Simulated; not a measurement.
SiRu: the effect of functional

The system is SiRu.

```
Ru Si
1.0
     2.93544    0.00000    0.00000
     0.00000    2.93544    0.00000
     0.00000    0.00000    2.93544
Ru Si
1 1
Cartesian
  0.0000 0.0000 0.0000
  1.4677 1.4677 1.4677
```

The cell comes from a database or a generator and needn't be the stable form of this composition.

The cell isn't the ideal one: volume scaled by 1.02.

Alike in all runs:

- Program: an electronic-structure code
- Task: single point
- Potentials or basis: all-electron LAPW, scalar-relativistic
- Cutoff: 246 eV (chosen from the basis error)
- Basis error allowed: 0.001 eV/atom
- k mesh: 9 × 9 × 9
- Occupations: fermi-dirac, width 0.05 eV
- Spin: no spin polarisation

| functional | pressure (GPa) |
| --- | --- |
| LDA | -11.1 |
| PBEsol | -6.6 |
| r2SCAN | ? |

**Question.** What does the run with functional r2SCAN give?

**Answer.** Pressure -5.5 GPa.

Timing: 3 timed runs behind this (inputs of 2 atoms) needed 14 to 19 s of wall time each, on one thread of Intel Xeon at 2.5 GHz (Skylake/Cascade Lake). The hosts were shared, so the times are rough. The program was a development build.
